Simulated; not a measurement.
# MoSe2: response to strain

Aim: deform MoSe2 (zz strain of +3 %) and compute stress, forces and field gradients with LAPW, PAW and all-electron datasets made for the crystal.

Program: an electronic-structure code. Level of theory: DFT PBE, scalar-relativistic. These are calculated values, not measurements.

## Step 1: The structure to begin with

The structure is trigonal, space group R3m (No. 160). Conventional cell: a = 3.292 Å, b = 3.292 Å, c = 19.392 Å, α = 90.00°, β = 90.00°, γ = 120.00°. Around Mo (site symmetry 3m) lie 6 Se at 2.49 Å. Se (site symmetry 3m) has 3 Mo at 2.49 Å as nearest neighbours.

As a file:

```
CELL_PARAMETERS angstrom
1.64600 0.95032 6.46400
-1.64600 0.95032 6.46400
0.00000 -1.90064 6.46400
ATOMIC_POSITIONS crystal
Mo 0.66670 0.66670 0.66670
Se 0.25037 0.25037 0.25037
Se 0.41670 0.41670 0.41670
```

Atoms are numbered in the order of the input: Mo1, Se2, Se3.

## Step 2: The deformed structure

Space group R3m before, R3m after.

## Step 3: Full-potential LAPW

input.yaml

```yaml
crystal:
  lattice:
    - [1.6460009463, 0.9503190894, 6.65792]
    - [-1.6460009463, 0.9503190894, 6.65792]
    - [0.0, -1.9006381789, 6.65792]
  atoms:
    - { symbol: Mo, position: [0.6667, 0.6667, 0.6667] }
    - { symbol: Se, position: [0.2503666667, 0.2503666667, 0.2503666667] }
    - { symbol: Se, position: [0.4167, 0.4167, 0.4167] }
kpoints:
  mp_grid: { grid: [13, 13, 13] }
  band_path:
    path:
      - [0.0, 0.0, 0.0]
      - [-0.5, -0.5, -0.5]
      - [-0.5, -0.1802488786, -0.8197511214]
      - [-0.1802488786, 0.1802488786, -0.5]
      - [0.0, 0.0, -0.5]
      - [0.0, 0.0, 0.0]
      - [0.0, 0.3401244393, -0.3401244393]
      - [-0.3401244393, 0.0, -0.6598755607]
      - [-0.5, 0.0, -0.5]
    npoints: 5
scf:
  occupations: { method: fermi_dirac, width: 0.08 }
hamiltonian:
  xc: pbe
  pseudopotentials: { kind: all_electron, lapw: { basis_error: 0.001 } }
output:
  forces: true
  stress: true
  eigenvalues: true
```

The run is started by

```
$ dft run input.yaml --threads 1 --pin off --max-ram 4096MiB --backend cpu --events-out ev --progress --plain --runs-dir out
```

The log of the run, cut to the lines that bear on the results:

```text
LAPW: plane waves up to 8.681 Å⁻¹, error target 1.0e-3 eV per atom; small_component_spin mean_spin; Se in spheres of 1.242 Å, 24 of its electrons in bands, Dirac shells []; Mo in spheres of 1.280 Å, 30 of its electrons in bands, Dirac shells []
[...]
Pseudopotentials: kind: all_electron
Pseudopotential: Mo, LAPW, valence charge 30, Koelling and Harmon's equation, gaussian nucleus
Pseudopotential: Se, LAPW, valence charge 24, Koelling and Harmon's equation, gaussian nucleus
Functional definition: PBE
[...]
Crystal: 3 atoms, lattice volume = 62.487 Å³
Basis set: ecut = 287.09519196948906 eV, 709 PW (Γ), FFT grids on a1−a3, a2−a3, a3, exchange–correlation at level 2
Bands: 47, of which v1, the nominal top of the filled ones, is band 39 counted from 1 (38 counted from 0)
Symmetry: 6 space group operations
Space group: R3m (ITA 160), of the structure as read, at distance tolerance 4.0e-5 Å
k-points: 231 of 2197 (time reversal used)
[...]
SCF iter   1: F=—  HF=-242432.135856 eV  |F-HF|=—  |Δ(HF+E_count)|=         —  Δρ=5.09e-2  dr2=2.19e0  ethr=2.81e-3  ⟨swp⟩=2.0  Hψ=67269  notcnv=0
[...]
the basis was enlarged: its passes take 277.7 KiB over the memory plan, 1 of 1 planned eigensolver slots
[...]
SCF iter  11: F=-242431.196850 eV  HF=-242431.196850 eV  |F-HF|=3.05e-8  |Δ(HF+E_count)|=   8.09e-8  Δρ=4.39e-6  dr2=1.62e-8  ethr=2.67e-10  ⟨swp⟩=3.0  Hψ=33268  notcnv=0
[...]
NSCF: frozen V_eff on 41 k-points
SCF converged after 11 iterations
Free energy (F): -242431.196850 eV
[...]
E sigma→0 (E₀):  -242431.196822 eV
Entropy (-TS):   -0.000055 eV (-0.018 meV/atom)
Fermi energy:    13.297384 eV
[...]
--- Forces (eV/Å), atoms counted from 1 ---
  atom   1  Mo    -0.00000000    -0.00000000     0.10160598
  atom   2  Se     0.00000000     0.00000000    -0.27825803
  atom   3  Se     0.00000000    -0.00000000     0.17666359
[...]
--- Stress (GPa, compression-positive) ---
        3.022800       0.000000       0.000000
        0.000000       3.022800      -0.000000
        0.000000      -0.000000       3.376154
  P = ⅓ Tr σ = 3.1406 GPa (31.406 kbar)
--- Band table (eV; the first three rows and the last of 231) ---
[...]
```

Wall time 3 min (1 thread of Intel Xeon 6975P-C (Granite Rapids), shared host); peak memory 1.2 GiB.

This run gives: pressure 3.14 GPa; gap 1.04 eV, indirect from T to Γ–S0; largest force 0.278 eV/Å.

## Step 4: PAW with frozen cores

input.yaml

```yaml
crystal:
  lattice:
    - [1.6460009463, 0.9503190894, 6.65792]
    - [-1.6460009463, 0.9503190894, 6.65792]
    - [0.0, -1.9006381789, 6.65792]
  atoms:
    - { symbol: Mo, position: [0.6667, 0.6667, 0.6667] }
    - { symbol: Se, position: [0.2503666667, 0.2503666667, 0.2503666667] }
    - { symbol: Se, position: [0.4167, 0.4167, 0.4167] }
kpoints:
  mp_grid: { grid: [13, 13, 13] }
scf:
  occupations: { method: fermi_dirac, width: 0.08 }
hamiltonian:
  xc: pbe
  pseudopotentials: { kind: paw }
output:
  forces: true
  stress: true
  eigenvalues: true
  efg: { contact_densities: true }
```

The run is started by

```
$ dft run input.yaml --threads 1 --pin off --max-ram 4096MiB --backend cpu --events-out ev --progress --plain --runs-dir out
```

The log of the run, cut to the lines that bear on the results:

```text
[...]
Mo: output.efg is read without spin–orbit coupling, which moves field gradients at and beside such atoms by some per cent and up to a factor of two; PAW files take it under magnetization.noncollinear and magnetization.spin_orbit
[...]
Pseudopotentials: kind: paw
Pseudopotential: Mo, paw, valence charge 14, recommended cutoff 420 eV (normal)
Pseudopotential: Se, paw, valence charge 16, recommended cutoff 420 eV (normal)
[... 1 set-up line as earlier in the session ...]
[...]
Crystal: 3 atoms, lattice volume = 62.487 Å³
Basis set: ecut = 420 eV, 1241 PW (Γ), FFT grids on a1−a3, a2−a3, a3, exchange–correlation on 48×48×96 points (8 copies of the dense FFT grid, shifted against one another)
Bands: 28, of which v1, the nominal top of the filled ones, is band 23 counted from 1 (22 counted from 0)
[... 1 set-up line as earlier in the session ...]
[...]
  atom   1  Mo     0.00000000    -0.00000000     0.10156817
  atom   2  Se     0.00000000     0.00000000    -0.27880115
  atom   3  Se     0.00000000    -0.00000000     0.17723302
[...]
--- Stress (GPa, compression-positive) ---
        3.017307       0.000000      -0.000000
        0.000000       3.017307      -0.000000
       -0.000000      -0.000000       3.376006
  P = ⅓ Tr σ = 3.1369 GPa (31.369 kbar)
--- PAW observables at the nuclei: V_zz in 10²¹ V/m², potentials from the cell's mean, atoms counted from 1 ---
  atom   1  Mo V_zz =    -6.772759   η = 0.0000   by run symmetry: allowed
            electrostatic potential = -6352.113856 V   contact ρ = 595249.283252 e/Å³
  atom   2  Se V_zz =   -10.148376   η = 0.0000   by run symmetry: allowed
            electrostatic potential = -4713.589141 V   contact ρ = 262887.913231 e/Å³
  atom   3  Se V_zz =   -10.194281   η = 0.0000   by run symmetry: allowed
            electrostatic potential = -4713.587245 V   contact ρ = 262887.984681 e/Å³
--- Band table (eV; the first three rows and the last of 231) ---
[...]
```

Run time: 17 s. Hardware: 1 thread of Intel Xeon 6975P-C (Granite Rapids), shared host; peak memory 0.65 GiB.

Result: pressure 3.14 GPa; gap on the k mesh 1.05 eV (an odd mesh misses the zone boundary); largest force 0.279 eV/Å; Vzz Mo1 -6.77 (η = 0.00), Se2 -10.15 (η = 0.00), Se3 -10.19 (η = 0.00) (10²¹ V/m²).

## Step 5: Datasets made for this crystal

Edit input.yaml of step 4 so:

```diff
@@ -15,3 +15,3 @@
   xc: pbe
-  pseudopotentials: { kind: paw }
+  pseudopotentials: { kind: all_electron, datasets: crystal }
 output:
```

The run is started by

```
$ dft run input.yaml --threads 1 --pin off --max-ram 4096MiB --backend cpu --events-out ev --progress --plain --runs-dir out
```

The log of the run:

```text
basis.fft_grid_basis auto: the FFT boxes are laid along the combinations [[1, 0, -1], [0, 1, -1], [0, 0, 1]] of the cell's own vectors, 3.292, 3.292 and 6.924 Å long. The dense box has 24×24×45 points. Along the cell's own vectors, as sized, it would have 45×45×45, 3.52 times as many. Of the 6 symmetry operations that the crystal satisfies within crystal.symmetry.tolerance (time reversal apart; of a slab, those that keep its plane) the dense box along the cell's own vectors carries 6, and the one as laid loses 4 of those. basis.fft_grid_basis: typed keeps the cell's own vectors: state it where this run's energies or levels are differenced outside the engine with another run's, or held beside a run that keeps those vectors.
hamiltonian.pseudopotentials.datasets: crystal makes datasets for this crystal and solves the spheres of its atoms anew in each pass: cutoff 280.0 eV, the density's 1400.0 eV; for an error of 0.50 meV an atom under PBE, 1.5 meV for the cell; an energy difference from a run of another recipe may be off by several times the error for the cell, under r2SCAN by more, where some 0.1 meV an atom stays at smaller errors; Se in spheres of 1.143 Å, 6 of its electrons in bands, 10 on its site; Mo in spheres of 1.376 Å, 6 of its electrons in bands, 8 on its site; only band paths and densities of states list, in semicore columns, the levels of the semicore shells that are solved separately: 3d of Se, 4s of Mo, 4p of Mo
band count auto-derived: 15 (N_el = 18.0; filled up to band 9; 13 by the electrons, moments and atoms)
Mo: output.efg is read without spin–orbit coupling, which moves field gradients at and beside such atoms by some per cent and up to a factor of two; PAW files take it under magnetization.noncollinear and magnetization.spin_orbit
Engine: dft
[... 1 set-up line as earlier in the session ...]
Pseudopotential: Mo, paw, valence charge 14, recommended cutoff 280 eV (normal), Koelling and Harmon's equation, gaussian nucleus
Pseudopotential: Se, paw, valence charge 16, recommended cutoff 280 eV (normal), Koelling and Harmon's equation, gaussian nucleus
[... 1 set-up line as earlier in the session ...]
  parameter kappa = 0.804
  parameter beta = 0.06672455060314922
  exchange = pbe_x(kappa = kappa, mu = beta*pi^2/3)
  correlation = pbe_c(beta = beta)
Crystal: 3 atoms, lattice volume = 62.487 Å³
Basis set: ecut = 280 eV, 685 PW (Γ), FFT grids on a1−a3, a2−a3, a3, exchange–correlation on 48×48×90 points (8 copies of the dense FFT grid, shifted against one another)
Bands: 15, of which v1, the nominal top of the filled ones, is band 9 counted from 1 (8 counted from 0)
[... 2 set-up lines as earlier in the session ...]
k-points: 231 of 2197 (time reversal used)
Non-local potential: Mo, projectors of the file, l = 0: 1, l = 1: 1, l = 2: 2
Non-local potential: Se, projectors of the file, l = 0: 1, l = 1: 1
PAW form: soft (Blöchl's): semilocal exchange-correlation on the pseudo side does not see the compensation charge
PAW one-centre angular grid: Mo, 590 points (default); XC on its mesh's 1883 points in the sphere
PAW one-centre angular grid: Se, 110 points (default); XC on its mesh's 1841 points in the sphere
Initial density: superposition of atomic densities (neutral atoms: chi_scale 0, normalization atom)
Initial wavefunctions: pseudopotential atomic-orbital guess
Functional: x = pbe(κ = 0.804, μ = 0.2195149727645171), c = pbe(β = 0.06672455060314922)
iter 1 solved again at ethr=2.74e-2 eV; its pass at ethr=1.00e-1 eV (dr2=4.93e0 eV) is discarded
SCF iter   1: F=—  HF=-242432.275640 eV  |F-HF|=—  |Δ(HF+E_count)|=         —  Δρ=7.83e-2  dr2=5.49e0  ethr=2.74e-2  ⟨swp⟩=2.1  Hψ=19746  notcnv=0
preconditioner: auto → none  [insulator: Δε(μ)=0.957 eV  Ē_g=9.816 eV  σ=0.080 eV  W_gap=0.99  n_scr=4 (ndim 8)  ℏωp=19.9 eV  f_vac=0.000  D(μ)=0.00/eV (n_scr^D=0)  ε∞_Penn≈5.1]
SCF iter   2: F=—  HF=-242433.262674 eV  |F-HF|=—  |Δ(HF+E_count)|=   9.87e-1  Δρ=9.88e-2  dr2=1.85e1  ethr=2.74e-2  ⟨swp⟩=3.6  Hψ=10124  notcnv=0  defer=9  recentre
SCF iter   3: F=—  HF=-242431.592457 eV  |F-HF|=—  |Δ(HF+E_count)|=    1.67e0  Δρ=4.91e-2  dr2=2.79e0  ethr=2.74e-2  ⟨swp⟩=3.7  Hψ=9121  notcnv=0  defer=3
iter 4 solved again at ethr=1.53e-4 eV; its pass at ethr=1.55e-2 eV (dr2=2.76e-2 eV) is discarded
SCF iter   4: F=—  HF=-242431.204723 eV  |F-HF|=—  |Δ(HF+E_count)|=   3.88e-1  Δρ=7.54e-3  dr2=2.52e-2  ethr=1.53e-4  ⟨swp⟩=3.7  Hψ=17224  notcnv=0  defer=49
SCF iter   5: F=—  HF=-242431.201233 eV  |F-HF|=—  |Δ(HF+E_count)|=   3.49e-3  Δρ=4.66e-3  dr2=2.55e-2  ethr=1.40e-4  ⟨swp⟩=3.0  Hψ=7086  notcnv=0  defer=10
SCF iter   6: F=—  HF=-242431.197061 eV  |F-HF|=—  |Δ(HF+E_count)|=   4.17e-3  Δρ=5.01e-4  dr2=3.02e-4  ethr=1.40e-4  ⟨swp⟩=2.0  Hψ=6186  notcnv=0  defer=7
SCF iter   7: F=—  HF=-242431.197781 eV  |F-HF|=—  |Δ(HF+E_count)|=   7.20e-4  Δρ=5.97e-4  dr2=7.10e-4  ethr=1.68e-6  ⟨swp⟩=3.1  Hψ=9094  notcnv=0  defer=4
SCF iter   8: F=—  HF=-242431.197668 eV  |F-HF|=—  |Δ(HF+E_count)|=   1.13e-4  Δρ=1.55e-4  dr2=6.59e-5  ethr=1.68e-6  ⟨swp⟩=3.0  Hψ=6455  notcnv=0  defer=1
SCF iter   9: F=—  HF=-242431.197657 eV  |F-HF|=—  |Δ(HF+E_count)|=   1.18e-5  Δρ=7.77e-5  dr2=5.62e-6  ethr=3.66e-7  ⟨swp⟩=2.0  Hψ=5580  notcnv=0
SCF iter  10: F=—  HF=-242431.197656 eV  |F-HF|=—  |Δ(HF+E_count)|=   1.53e-7  Δρ=1.50e-5  dr2=1.88e-7  ethr=3.12e-8  ⟨swp⟩=2.9  Hψ=5777  notcnv=0
SCF iter  11: F=-242431.197656 eV  HF=-242431.197656 eV  |F-HF|=5.65e-8  |Δ(HF+E_count)|=   1.85e-8  Δρ=6.63e-6  dr2=6.01e-8  ethr=1.05e-9  ⟨swp⟩=3.0  Hψ=6806  notcnv=0
SCF 1 converged in 11 iterations: F = -242431.197657 eV  dr2 = 6.01e-8
  Residual-converged pass: ⟨swp⟩=3.5  Hψ=7698  notcnv=0  max |occ|·‖R‖ = 6.5e-6 eV (tolerance 6.5e-6 eV)  dr2=5.91e-8  dr2_onsite=1.63e-8  max |Δocc| = 3.6e-9
SCF converged after 11 iterations
Free energy (F): -242431.197657 eV
Harris-Foulkes:  -242431.197657 eV  (|F-HF|=5.65e-8)
Internal energy: -242431.197602 eV  (E = F + TS)
E sigma→0 (E₀):  -242431.197629 eV
Entropy (-TS):   -0.000055 eV (-0.018 meV/atom)
Past the cutoff: the bands carry plane waves up to 1.75 times it, of which those up to 1.5 times it add -0.000128 eV an atom, each by itself; the spheres take 0.000079 eV an atom off the energy for waves past 1.75 times it
By the cutoff:   a pressure is off by up to 0.005 GPa (1.2 times the spheres' own share and the shells' term, over an atom's volume, and 0.004 GPa: a bound that held against runs at twice the plane waves)
Past the cutoffs: a stress includes 0.0011 GPa for waves and charges beyond them, in addition to the slope of what the spheres take
In the spheres:  the bands' charges fall short by 6.2e-7 e at most (sound up to 1e-3), those of shells solved beside the bands by 3.7e-7 e (sound up to 5e-4)
Fermi energy:    13.297446 eV
--- Per-component energies (eV) ---
  The terms above E_closure are by the made datasets' own strengths, without shells solved beside the bands.
--- Forces (eV/Å), atoms counted from 1 ---
  atom   1  Mo    -0.00000000    -0.00000000     0.10175409
  atom   2  Se     0.00000000     0.00000000    -0.27877399
  atom   3  Se     0.00000000    -0.00000000     0.17712143
  max |Σ_I F_I| component: 1.02e-4 eV/Å
--- Stress (GPa, compression-positive) ---
        3.020910       0.000000       0.000000
        0.000000       3.020910      -0.000000
        0.000000      -0.000000       3.374704
  P = ⅓ Tr σ = 3.1388 GPa (31.388 kbar)
  It holds what live shells' own plane waves past their cutoff add
--- PAW observables at the nuclei: V_zz in 10²¹ V/m², potentials from the cell's mean, atoms counted from 1 ---
  atom   1  Mo V_zz =    -6.808036   η = 0.0000   by run symmetry: allowed
            electrostatic potential = -6352.224313 V   contact ρ = 595303.405555 e/Å³
  atom   2  Se V_zz =   -10.279620   η = 0.0000   by run symmetry: allowed
            electrostatic potential = -4713.542470 V   contact ρ = 262958.361885 e/Å³
  atom   3  Se V_zz =   -10.319805   η = 0.0000   by run symmetry: allowed
            electrostatic potential = -4713.540661 V   contact ρ = 262958.430570 e/Å³
--- Band table (eV; the first three rows and the last of 231) ---
  k-point 0: bands = ["-1.8442", "-0.5701", "6.6088", "10.3952", "10.3952", "11.3827", "11.3827", "11.8605", "11.8782", "15.4078", "15.4078", "15.7600", "15.7600"]
  k-point 1: bands = ["-1.7607", "-0.5303", "6.7143", "10.1833", "10.4789", "10.9518", "11.2445", "11.8616", "12.1337", "15.2235", "15.3294", "15.5247", "15.6431"]
  k-point 2: bands = ["-1.5196", "-0.4156", "7.0050", "9.6450", "10.2762", "10.7163", "10.9071", "11.8401", "12.1230", "14.5974", "15.1347", "15.3355", "15.8116"]
  k-point 230: bands = ["-1.5678", "-0.8201", "7.5846", "9.6259", "10.1679", "10.4654", "11.2671", "11.4105", "12.7314", "15.2359", "15.4333", "15.5075", "15.6398"]
```

Wall time 33 s (1 thread of Intel Xeon 6975P-C (Granite Rapids), shared host); peak memory 1.3 GiB.

This run gives: pressure 3.14 GPa; gap on the k mesh 1.05 eV (an odd mesh misses the zone boundary); largest force 0.279 eV/Å; Vzz Mo1 -6.81 (η = 0.00), Se2 -10.28 (η = 0.00), Se3 -10.32 (η = 0.00) (10²¹ V/m²).

## Step 6: Stress and forces compared

Stress (GPa, compression positive):

| method | xx | yy | zz | yz | xz | xy |
| --- | --- | --- | --- | --- | --- | --- |
| LAPW | 3.02 | 3.02 | 3.38 | 0.00 | 0.00 | 0.00 |
| PAW | 3.02 | 3.02 | 3.38 | 0.00 | 0.00 | 0.00 |
| crystal datasets | 3.02 | 3.02 | 3.37 | 0.00 | 0.00 | 0.00 |

Forces (eV/Å):

| atom | LAPW x | LAPW y | LAPW z | PAW x | PAW y | PAW z | crystal datasets x | crystal datasets y | crystal datasets z |
| --- | --- | --- | --- | --- | --- | --- | --- | --- | --- |
| Mo1 | 0.000 | 0.000 | 0.102 | 0.000 | 0.000 | 0.102 | 0.000 | 0.000 | 0.102 |
| Se2 | 0.000 | 0.000 | -0.278 | 0.000 | 0.000 | -0.279 | 0.000 | 0.000 | -0.279 |
| Se3 | 0.000 | 0.000 | 0.177 | 0.000 | 0.000 | 0.177 | 0.000 | 0.000 | 0.177 |

| method | pressure (GPa) | gap on the k mesh (eV) | largest force (eV/Å) | Vzz Mo1 (10²¹ V/m²) | Vzz Se2 (10²¹ V/m²) | Vzz Se3 (10²¹ V/m²) | SCF cycles, all passes |
| --- | --- | --- | --- | --- | --- | --- | --- |
| LAPW | 3.14 | 1.05 | 0.278 | – | – | – | 11 |
| PAW | 3.14 | 1.05 | 0.279 | -6.77 | -10.15 | -10.19 | 8 |
| crystal datasets | 3.14 | 1.05 | 0.279 | -6.81 | -10.28 | -10.32 | 11 |

## Step 7: Outcome

| quantity | value |
| --- | --- |
| pressure | LAPW 3.14, PAW 3.14, crystal datasets 3.14 GPa |
| largest shear or deviatoric stress (LAPW) | 0.24 GPa |

The largest part of the stress beyond the pressure is 0.24 GPa in size, in the zz component; the atoms are carried along and not relaxed. No run of the undeformed cell stands beside it, so the pressure holds what the given cell had before the change. PAW: stress within 0.01 GPa of LAPW, forces within 1 meV/Å. Crystal datasets: stress within 0.01 GPa of LAPW, forces within 1 meV/Å.
